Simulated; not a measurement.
# In (P6_3/mmc): a series of runs, part 2 of 2

Earlier steps stand in the parts before.

### Step 4. Band structure, PBE

Input file input.yaml:

```yaml
crystal:
  lattice:
    - [3.335484782, 0.0, 0.0]
    - [-1.667742391, 2.8886145552, 0.0]
    - [0.0, 0.0, 5.50914292]
  atoms:
    - { symbol: In, position: [0.6666666667, 0.3333333333, 0.75] }
    - { symbol: In, position: [0.3333333333, 0.6666666667, 0.25] }
hamiltonian:
  xc: pbe
  pseudopotentials: { kind: nc, source: spms }
kpoints:
  mp_grid: { grid: [9, 9, 5] }
  band_path:
    path:
      - [[0.0, 0.0, 0.0], [0.5, 0.0, 0.0], [0.3333333333, 0.3333333333, 0.0], [0.0, 0.0, 0.0], [0.0, 0.0, 0.5], [0.5, 0.0, 0.5], [0.3333333333, 0.3333333333, 0.5], [0.0, 0.0, 0.5]]
      - [[0.5, 0.0, 0.5], [0.5, 0.0, 0.0]]
      - [[0.3333333333, 0.3333333333, 0.0], [0.3333333333, 0.3333333333, 0.5]]
    npoints: 14
scf:
  occupations: { method: fermi_dirac, width: 0.05 }
  n_extra_bands: 6
output:
  forces: true
  stress: true
  eigenvalues: true
  fatbands: false
  write_density: true
  write_potential: true
  elf: true
  volumetric_format: npy
```

Potentials or basis: SPMS NC.

Launch:

```sh
dft run input.yaml --threads 2 --pin off --max-ram 5632MiB --backend cpu --events-out ev --progress --plain --runs-dir out
```

Log:

```text
Warning: RAYON_NUM_THREADS=2 ignored (pool sized by the plan → 2); use --threads N
scf.n_extra_bands = 6 over 13 filled bands (N_el = 26.0): the run solves 19 bands
Engine: dft, aarch64-unknown-linux-gnu
Pseudopotentials: kind: nc
Pseudopotential: In, nc, valence charge 13, recommended cutoff 544.22772491976 eV (normal), In.nc.paw
Functional definition: PBE
  parameter kappa = 0.804
  parameter beta = 0.06672455060314922
  exchange = pbe_x(kappa = kappa, mu = beta*pi^2/3)
  correlation = pbe_c(beta = beta)
Crystal: 2 atoms, lattice volume = 53.080 Å³
Basis set: ecut = 544.22772491976 eV, 1521 PW (Γ), exchange–correlation on 54×54×90 points (8 copies of the dense FFT grid, shifted against one another)
Bands: 19, of which v1, the nominal top of the filled ones, is band 13 counted from 1 (12 counted from 0)
Symmetry: 24 space group operations
Space group: P63/mmc (ITA 194), of the structure as read, at distance tolerance 3.8e-5 Å
k-points: 36 of 405
Non-local potential: In, projectors of the file, l = 0: 2, l = 1: 2, l = 2: 2
Initial density: superposition of atomic densities (chi_scale 0.1, normalization cell)
Initial wavefunctions: pseudopotential atomic-orbital guess
Functional: x = pbe(κ = 0.804, μ = 0.2195149727645171), c = pbe(β = 0.06672455060314922)
SCF iter   1: F=—  HF=-3344.875378 eV  |F-HF|=—  |Δ(HF+E_count)|=         —  Δρ=1.45e-2  dr2=1.61e-1  ethr=3.10e-3  ⟨swp⟩=5.3  Hψ=3383  notcnv=0
preconditioner: auto → Kerker (q_TF=auto, 2.422 Å⁻¹)  [metal: Δε(μ)=0.105 eV  Ē_g=17.063 eV  σ=0.050 eV  W_gap=0.46  n_scr=10 (ndim 8)  ℏωp=26.0 eV  f_vac=0.000  D(μ)=1.60/eV (n_scr^D=10)]
SCF iter   2: F=—  HF=-3344.834355 eV  |F-HF|=—  |Δ(HF+E_count)|=   4.10e-2  Δρ=8.79e-3  dr2=6.05e-2  ethr=6.19e-4  ⟨swp⟩=1.8  Hψ=1030  notcnv=0  defer=18
SCF iter   3: F=—  HF=-3344.814848 eV  |F-HF|=—  |Δ(HF+E_count)|=   1.95e-2  Δρ=2.08e-3  dr2=1.25e-3  ethr=2.33e-4  ⟨swp⟩=2.0  Hψ=1294  notcnv=0  defer=33
SCF iter   4: F=—  HF=-3344.815117 eV  |F-HF|=—  |Δ(HF+E_count)|=   2.69e-4  Δρ=3.40e-4  dr2=2.96e-5  ethr=4.82e-6  ⟨swp⟩=2.3  Hψ=1128  notcnv=0  defer=33
SCF iter   5: F=—  HF=-3344.815126 eV  |F-HF|=—  |Δ(HF+E_count)|=   8.20e-6  Δρ=7.32e-5  dr2=2.39e-6  ethr=1.14e-7  ⟨swp⟩=2.2  Hψ=1135  notcnv=0  defer=33
SCF iter   6: F=—  HF=-3344.815128 eV  |F-HF|=—  |Δ(HF+E_count)|=   2.65e-6  Δρ=1.66e-5  dr2=1.39e-7  ethr=9.21e-9  ⟨swp⟩=2.3  Hψ=1131  notcnv=0  defer=33
SCF iter   7: F=-3344.815128 eV  HF=-3344.815128 eV  |F-HF|=4.52e-9  |Δ(HF+E_count)|=   8.99e-8  Δρ=4.97e-6  dr2=1.01e-8  ethr=3.85e-10  ⟨swp⟩=16.1  Hψ=5947  notcnv=0
SCF 1 converged in 7 iterations: F = -3344.815128 eV  dr2 = 1.01e-8
NSCF: frozen V_eff on 129 k-points
SCF converged after 7 iterations
Free energy (F): -3344.815128 eV
Harris-Foulkes:  -3344.815128 eV  (|F-HF|=4.52e-9)
Internal energy: -3344.801445 eV  (E = F + TS)
E sigma→0 (E₀):  -3344.808287 eV
Entropy (-TS):   -0.013683 eV (-6.841 meV/atom)
Fermi energy:    11.224617 eV
--- Per-component energies (eV) ---
  E_band       = -23.499509
  E_kinetic    = 1812.892328
  E_local      = -1738.320350  (includes V_loc(G=0)·N_el)
  E_nonlocal   = -706.980479
  E_hartree    = 593.430205
  E_xc         = -949.575323
  E_vxc        = -577.948407  (∫ρ·V_xc dr)
  E_ewald      = -2356.247827
  E_smearing   = -0.013683  (= −TS)
  E_closure    = 0.000000  (closes the sum)
  Σ components = -3344.815128   (vs F -3344.815128, Δ=0.00e0)
--- Forces (eV/Å), atoms counted from 1 ---
  atom   1  In     0.00000000     0.00000000     0.00000000
  atom   2  In     0.00000000    -0.00000000    -0.00000000
  max |Σ_I F_I| component: 1.39e-17 eV/Å
--- Stress (GPa, compression-positive) ---
        1.659241      -0.000000       0.000000
       -0.000000       1.659241       0.000000
        0.000000       0.000000       1.314580
  P = ⅓ Tr σ = 1.5444 GPa (15.444 kbar)
--- Band table (eV; the first three rows and the last of 36) ---
  k-point 0: bands = ["-3.5528", "-3.4987", "-3.4730", "-3.4730", "-3.4467", "-3.4467", "-3.3736", "-3.3736", "-3.1967", "-3.1967", "1.7129", "6.7207", "7.8107", "19.5640", "19.5640", "21.3467", "21.3467", "21.4864", "22.2246"]
  k-point 1: bands = ["-3.5449", "-3.5006", "-3.4836", "-3.4836", "-3.4562", "-3.4562", "-3.3436", "-3.3436", "-3.2066", "-3.2066", "1.9264", "5.1952", "9.7592", "19.0590", "19.7471", "19.7471", "21.2568", "21.2568", "22.3281"]
  k-point 2: bands = ["-3.5265", "-3.5093", "-3.4888", "-3.4888", "-3.4760", "-3.4760", "-3.2876", "-3.2876", "-3.2375", "-3.2375", "2.5744", "3.6680", "12.5457", "15.6948", "20.2472", "20.2472", "20.8674", "20.8674", "22.4593"]
  k-point 35: bands = ["-3.5296", "-3.5296", "-3.4726", "-3.3744", "-3.3536", "-3.3536", "-3.3302", "-3.3299", "-3.1913", "-3.1913", "8.5770", "8.5770", "10.1314", "10.1314", "10.3006", "11.3493", "17.9951", "17.9951", "20.1705"]
```

It took 2.7 s on 2 threads of Arm Neoverse V2, shared host; peak memory 0.32 GiB.

Results:

- Free energy: -3344.8151 eV
- Pressure: 1.5 GPa
- Band gap on the k mesh: none (metal or under the smearing width)

Stress tensor (GPa, compression positive):
```
1.66 0.00 0.00
0.00 1.66 0.00
0.00 0.00 1.31
```

Levels at the corners of the path, in eV from the Fermi level:
```tsv
point	band 10	band 11	band 12	band 13	band 14	band 15	band 16	band 17
Γ	-14.42	-9.51	-4.50	-3.41	8.34	8.34	10.12	10.12
M	-14.38	-4.88	-4.16	0.04	0.28	0.86	2.85	4.07
K	-14.43	-3.37	-3.37	-1.83	1.82	1.82	2.21	2.61
Γ	-14.42	-9.51	-4.50	-3.41	8.34	8.34	10.12	10.12
A	-14.49	-8.16	-8.16	2.86	2.86	9.34	9.34	9.34
L	-14.39	-3.62	-3.62	-2.68	-2.68	5.57	5.57	6.03
H	-14.41	-2.47	-2.47	-1.37	-1.37	-0.44	-0.44	7.31
A	-14.49	-8.16	-8.16	2.86	2.86	9.34	9.34	9.34
L	-14.39	-3.62	-3.62	-2.68	-2.68	5.57	5.57	6.03
M	-14.38	-4.88	-4.16	0.04	0.28	0.86	2.85	4.07
K	-14.43	-3.37	-3.37	-1.83	1.82	1.82	2.21	2.61
H	-14.41	-2.47	-2.47	-1.37	-1.37	-0.44	-0.44	7.31
```

Caveat: spin-orbit coupling is left out, which moves the levels of the heavy elements.

### Step 5. Band structure, PBE

input.yaml: that of step 4 with these lines changed.

```diff
@@ -10,3 +10,3 @@
   xc: pbe
-  pseudopotentials: { kind: nc, source: spms }
+  pseudopotentials: { kind: nc, accuracy: standard }
 kpoints:
@@ -26,6 +26,2 @@
   eigenvalues: true
-  fatbands: false
-  write_density: true
-  write_potential: true
-  elf: true
-  volumetric_format: npy
+  fatbands: true
```

Potentials or basis: PseudoDojo standard (PBE files).

Launch:

```sh
dft run input.yaml --threads 2 --pin off --max-ram 5632MiB --backend cpu --events-out ev --progress --plain --runs-dir out
```

Wall time 9.2 s (2 threads of Arm Neoverse V2, shared host); peak memory 0.44 GiB.

It converged, with:

* Free energy: -3616.4839 eV
* Pressure: 1.5 GPa
* Band gap on the k mesh: none (metal or under the smearing width)

Stress tensor (GPa, compression positive):
```
1.57 0.00 0.00
0.00 1.57 0.00
0.00 0.00 1.23
```

Levels at the corners of the path, in eV from the Fermi level:
```tsv
point	band 10	band 11	band 12	band 13	band 14	band 15	band 16	band 17
Γ	-14.41	-9.51	-4.50	-3.41	8.33	8.33	10.12	10.12
M	-14.37	-4.88	-4.16	0.04	0.28	0.86	2.85	4.06
K	-14.42	-3.37	-3.37	-1.83	1.82	1.82	2.21	2.61
Γ	-14.41	-9.51	-4.50	-3.41	8.33	8.33	10.12	10.12
A	-14.48	-8.16	-8.16	2.86	2.86	9.33	9.33	9.33
L	-14.38	-3.61	-3.61	-2.68	-2.68	5.57	5.57	6.03
H	-14.40	-2.47	-2.47	-1.37	-1.37	-0.44	-0.44	7.30
A	-14.48	-8.16	-8.16	2.86	2.86	9.33	9.33	9.33
L	-14.38	-3.61	-3.61	-2.68	-2.68	5.57	5.57	6.03
M	-14.37	-4.88	-4.16	0.04	0.28	0.86	2.85	4.06
K	-14.42	-3.37	-3.37	-1.83	1.82	1.82	2.21	2.61
H	-14.40	-2.47	-2.47	-1.37	-1.37	-0.44	-0.44	7.30
```

Caveat: spin-orbit coupling is left out, which moves the levels of the heavy elements.

### Step 6. Summary

```csv
potentials or basis,cutoff (eV),gap on the mesh (eV),pressure (GPa)
built-in PAW,420,none,1.5
built-in PAW earlier set,620,none,1.5
SPMS NC,544,none,1.5
PseudoDojo standard (PBE files),952,none,1.5
```

Alike in all rows: task band structure; level PBE; no spin polarisation; cell as given; k mesh 9 × 9 × 5; smearing fermi-dirac 0.05 eV.

Caveats: spin-orbit coupling is left out, which moves the levels of the heavy elements.

Absolute energies hang on the potentials; compare differences alone.
